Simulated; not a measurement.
Input deck for the program, then the block of the output on the nuclei.

The cell is a Materials Project structure (computed, not necessarily an observed phase), taken as it stands.

```yaml
crystal:
  lattice:
    - [5.34023795, 0.0, 0.0]
    - [0.0, 7.46751429, 0.0]
    - [0.0, 0.0, 5.23798282]
  atoms:
    - { symbol: W, position: [0.5, 0.0, 0.5] }
    - { symbol: W, position: [0.0, 0.5, 0.0] }
    - { symbol: W, position: [0.5, 0.5, 0.5] }
    - { symbol: W, position: [0.0, 0.0, 0.0] }
    - { symbol: O, position: [0.78249882, 0.46402785, 0.71614337] }
    - { symbol: O, position: [0.28249882, 0.03597215, 0.78385663] }
    - { symbol: O, position: [0.21750118, 0.53597215, 0.28385663] }
    - { symbol: O, position: [0.71750118, 0.96402785, 0.21614337] }
    - { symbol: O, position: [0.71750118, 0.53597215, 0.21614337] }
    - { symbol: O, position: [0.21750118, 0.96402785, 0.28385663] }
    - { symbol: O, position: [0.28249882, 0.46402785, 0.78385663] }
    - { symbol: O, position: [0.78249882, 0.03597215, 0.71614337] }
    - { symbol: O, position: [0.99173948, 0.25, 0.07171882] }
    - { symbol: O, position: [0.49173948, 0.25, 0.42828118] }
    - { symbol: O, position: [0.50826052, 0.75, 0.57171882] }
    - { symbol: O, position: [0.00826052, 0.75, 0.92828118] }
kpoints:
  mp_grid: { grid: [4, 3, 4] }
scf:
  occupations: { method: fermi_dirac, width: 0.02 }
hamiltonian:
  xc: pbe
  pseudopotentials: { kind: paw }
output:
  forces: true
  stress: true
  populations: true
  efg: { quadrupole_moments_barn: { O: -0.02558 }, contact_densities: true }
```

```sh
dft run input.yaml --threads 1 --pin off --max-ram 2560MiB --backend cpu --events-out ev --progress --plain --runs-dir out
```

Of the output, the block on the nuclei alone is shown; the set-up, the SCF iterations, energies, forces and stress are cut. One atom of each set with nearly equal values is shown.

```
--- PAW observables at the nuclei: V_zz in 10²¹ V/m², potentials from the cell's mean, atoms counted from 1 ---
  atom   1  W  V_zz =    +0.736065   η = 0.4768   by run symmetry: allowed
            electrostatic potential = -14800.414301 V   contact ρ = 8822138.579421 e/Å³
  atom   5  O  V_zz =    +2.806033   η = 0.0566   by run symmetry: allowed   C_q = -1.7356 MHz
            electrostatic potential = -624.077244 V   contact ρ = 2157.489353 e/Å³
  atom  13  O  V_zz =    +2.783649   η = 0.0206   by run symmetry: allowed   C_q = -1.7217 MHz
            electrostatic potential = -624.078109 V   contact ρ = 2157.491777 e/Å³
```

Without spin–orbit coupling the gradients at and beside W can be off by some per cent, at some sites by more.

Timing: a run of the calculation behind this (16 atoms in its input) needed 29 s of wall time on one thread of Arm Neoverse V1. The host was shared, and the program was a development build.
